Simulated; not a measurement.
A run of the program is set up as follows.

File input.yaml:

```yaml
crystal:
  lattice:
    - [2.49824, 0.0, 0.0]
    - [-1.24912, 2.1635393048, 0.0]
    - [0.0, 0.0, 6.6357]
  atoms:
    - { symbol: "N", position: [0.6666666667, 0.3333333333, 0.25] }
    - { symbol: "N", position: [0.3333333333, 0.6666666667, 0.75] }
    - { symbol: B, position: [0.6666666667, 0.3333333333, 0.75] }
    - { symbol: B, position: [0.3333333333, 0.6666666667, 0.25] }
kpoints:
  mp_grid: { grid: [12, 12, 4] }
scf:
  occupations: { method: fermi_dirac, width: 0.05 }
hamiltonian:
  xc: pbesol
  pseudopotentials: { kind: all_electron, lapw: { basis_error: 0.002 } }
output:
  forces: true
  stress: true
relax:
  f_tol: 0.02
  max_steps: 60
  cell: { p_target: 10 }
```

Potentials or basis: all-electron LAPW, scalar-relativistic.

The run is started by

```console
$ dft run input.yaml --threads 2 --pin off --max-ram 8192MiB --backend cpu --events-out ev --progress --plain --runs-dir out
```

Predict the space group after relaxing (to 0.05 Å).

P6_3/mmc (No. 194).

Estimate the relaxed volume.

7.61 Å³/atom.

What does it give for the relaxed cell?

a = 2.487 Å, b = 2.487 Å, c = 5.684 Å, α = 90.00°, β = 90.00°, γ = 120.00°.

Predict the band gap on the k mesh.

3.98 eV.

The path:
```csv
step,energy change (eV),largest force (eV/Å),volume (Å³)
1,0.0000,0.0000,35.87
2,0.0273,0.0000,33.85
3,0.0764,0.0000,32.02
4,0.1588,0.0000,30.32
5,0.1486,0.0000,30.48
6,0.1492,0.0000,30.47
7,0.1478,0.0000,30.47
8,0.1496,0.0000,30.45
9,0.1496,0.0000,30.45
```

Caveat: the volume moved by over 15 %; this functional lacks dispersion, which binds the layers, so the pressure and a relaxed spacing across them are unreliable. A k mesh can miss the band edges.

Run time: the PBEsol cell relaxation behind this (4 atoms in its input) took 39 s on 2 threads of Arm Neoverse V2, with a peak memory of 0.41 GiB. The host was shared, so the time is rough. The program was a development build.
